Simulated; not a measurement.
The system is MnS.

```xyz
2
Lattice="0.0000 2.4735 2.4735 2.4735 0.0000 2.4735 2.4735 2.4735 0.0000" Properties=species:S:1:pos:R:3 pbc="T T T"
Mn    0.0000    0.0000    0.0000
S     3.7102    3.7102    3.7102
```

The cell is a database's computed one.

Program: an electronic-structure code. Alike in all runs: spin collinear, ferromagnetic start; cell as given; k mesh 9 × 9 × 9; cutoff (eV) 344; basis error allowed 0.001 eV/atom.

Problem. Order these runs on this cell by their pressure, lowest first.
A. level LDA; potentials or basis all-electron LAPW, scalar-relativistic; smearing fermi-dirac 0.05 eV
B. level PBEsol; potentials or basis all-electron LAPW, inner shells corrected to Dirac's equation; smearing fermi-dirac 0.05 eV
C. level PBEsol+U; potentials or basis all-electron LAPW, scalar-relativistic; U Mn d U = 2 eV; smearing fermi-dirac 0.05 eV
D. level PBEsol+D4+U; potentials or basis all-electron LAPW, scalar-relativistic; U Mn d U = 4.5 eV; smearing fermi-dirac 0.1 eV

Solution. A (-6.9 GPa), B (-3.0 GPa), C (34.6 GPa), D (49.7 GPa).

Caveats: the moment fell far below its start of 4 μB, so a state of higher moment may lie lower in energy (some runs); the magnetic state may not be the lowest (some runs); U is the effective U less J, on atomic orbitals that reach past the spheres (some runs); the pressure on the cell as given is tens of GPa (some runs); a cell with one magnetic atom can't hold antiferromagnetic order, which such compounds often take (some runs); pairwise dispersion overbinds metals, which lowers pressure and volume (some runs).

Not every run made on this cell is shown here.

Cost: 4 timed runs behind this (inputs of 2 atoms) took 17 to 79 s of wall time each, on 2 threads of various Arm Neoverse and Intel Xeon processors. Of these: PBEsol+D4+U single point, 17 s; LDA band structure, 28 s; PBEsol band structure, 59 s. Launch command: `dft run input.yaml --threads 2 --pin off --max-ram 6144MiB --backend cpu --events-out ev --progress --plain --runs-dir out`. This isn't a like-for-like benchmark. The hosts were shared with other jobs. The program was a development build.
